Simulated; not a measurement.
CaF2:

```xyz
3
Lattice="3.7496 0.0000 0.0000 0.0000 3.7496 0.0000 0.0000 0.0000 3.0229" Properties=species:S:1:pos:R:3 pbc="T T T"
Ca    0.0000    0.0000    1.5114
F     1.8748    0.0000    0.0000
F     0.0000    1.8748    0.0000
```

The cell comes from a database or a generator and needn't be the stable form of this composition.

Base run:

| Quantity | Value |
| --- | --- |
| Program | unnamed code |
| Functional | revPBE |
| Potentials or basis | built-in PAW |
| Cutoff | 420 eV (not typed: the program's choice for these potentials) |
| k mesh | 7 × 7 × 9 |
| Occupations | fermi-dirac, width 0.05 eV |
| Spin | no spin polarisation |

Its results: band gap on the k mesh 5.35 eV, indirect (least direct gap 5.88 eV).

Task: After a change of settings the same cell gave: band gap on the k mesh 4.96 eV, indirect (least direct gap 5.51 eV). Which change was it?
A. functional from revPBE to PBE; occupations from fermi-dirac, width 0.05 eV to fixed
B. functional from revPBE to RPBE
C. functional from revPBE to LDA; occupations from fermi-dirac, width 0.05 eV to fixed

Result: C.

Caveats: the k mesh misses the band edges, so the gap on the mesh is wider than the one along the path (some runs); odd divisions of the mesh miss points on the zone boundary, where band edges often lie, so the gap on the mesh can be too wide (some runs).

Run times: 5 timed runs behind this (inputs of 3 atoms) took 7 to 34 s of wall time each (median 32 s), on 2 threads of AMD EPYC (Zen 3) or Intel Xeon at 2.5 GHz (Skylake/Cascade Lake). Of these: revPBE band structure, 7 s; RPBE band structure, 8.4 s. The times give a sense of scale, and aren't a controlled comparison. The hosts were shared with other jobs. The program was a development build.
